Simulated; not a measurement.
Crystal: SrNbO3.

```
Nb Sr O
1.0
     4.06969    0.00000    0.00000
     0.00000    4.06969    0.00000
     0.00000    0.00000    4.06969
Nb Sr O
1 1 3
Direct
  0.00000 0.00000 0.00000
  0.50000 0.50000 0.50000
  0.50000 0.00000 0.00000
  0.00000 0.00000 0.50000
  0.00000 0.50000 0.00000
```

The cell comes from a database or a generator and needn't be the stable form of this composition.

Base run:

```yaml
Program: an electronic-structure code
Functional: r2SCAN
Potentials_or_basis: all-electron LAPW, scalar-relativistic
Cutoff: 350 eV (chosen from the basis error)
Basis_error_allowed: 0.002 eV/atom
k_mesh: 7 × 7 × 7
Occupations: fermi-dirac, width 0.05 eV
Spin: no spin polarisation
```

Its results: pressure -4.5 GPa.

Task: The run is repeated on the same cell with these changes: functional from r2SCAN to PBEsol. What comes out?

Result: Pressure -6.8 GPa.

Caveats: an odd number of electrons without spin polarisation forces a metal; a magnetic or distorted state may lie lower.

Wall time of the runs with 5 atoms in the input: PBEsol band structure, 17 s; r2SCAN band structure, 18 s. They ran on 4 threads of Arm Neoverse V1. The times give a sense of scale, and aren't a controlled comparison. The hosts were shared, and the program was a development build.
